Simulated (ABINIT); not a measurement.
Runs of ABINIT 10.8.3 (patched build) on Sn2Pt. Symmetry: Fm-3m, No. 225, cubic system. The conventional cell has a = 6.425 Å, b = 6.425 Å, c = 6.425 Å, α = 90.00°, β = 90.00°, γ = 90.00°. Pt (site symmetry m-3m) is surrounded by 8 Sn at 2.78 Å. Sn (site symmetry -43m) has 4 Pt at 2.78 Å as nearest neighbours. 

```csv
task,level,potentials or basis,cutoff (eV),fine-grid cutoff,gap on the mesh (eV),pressure (GPa)
single point,BLYP,JTH PAW PBE v2.0,707,1306.15 eV,none,12.6
single point,LDA,JTH PAW PBE v2.0,707,1306.15 eV,none,-1.3
single point,AM05,JTH PAW PBE v2.0,707,1306.15 eV,none,0.9
single point,WC,JTH PAW PBE v2.0,707,1306.15 eV,none,1.9
single point,PBEsol,JTH PAW PBE v2.0,707,1306.15 eV,none,1.3
single point,PBEsol,PseudoDojo NC SR PBEsol v0.4.1 standard,1143,-,none,2.0
single point,revPBE,JTH PAW PBE v2.0,707,1306.15 eV,none,7.7
single point,SCAN,JTH PAW PBE v2.0,707,1306.15 eV,none,(b)
single point,RPBE,JTH PAW PBE v2.0,707,1306.15 eV,none,8.3
single point,PW91,JTH PAW PBE v2.0,707,1306.15 eV,none,6.1
single point,r2SCAN,JTH PAW PBE v2.0,707,1306.15 eV,none,(a)
```

Alike in all rows: no spin polarisation; cell as given; k mesh 7 × 7 × 7; smearing fermi-dirac 0.05 eV.

Problem. Fill in the values left out.

Solution. (a) 3.1; (b) 0.0.

Caveats: the PAW data sets were made with another functional, which shifts forces and pressure a little (some runs).

A k mesh can miss the band edges, and the runs leave out spin-orbit coupling on Pt, Sn.

A gap of «none» marks a metal or a gap under the smearing width.

The runs don't all hold the same shells in valence.

Runs at the PBE level aren't shown here.

Cost: 11 timed runs behind this (inputs of 3 atoms) took 79 s to 3.8 min of wall time each (median 1.9 min), on one thread of Arm Neoverse V1 or Arm Neoverse V2. For example: LDA single point, 79 s; PW91 single point, 95 s; revPBE single point, 1.7 min; WC single point, 2.1 min; RPBE single point, 2.1 min; r2SCAN single point, 3.8 min. Launch command: `abinit run.abi > log 2>&1`. Each time covers all that its run computed. The hosts were shared with other jobs.
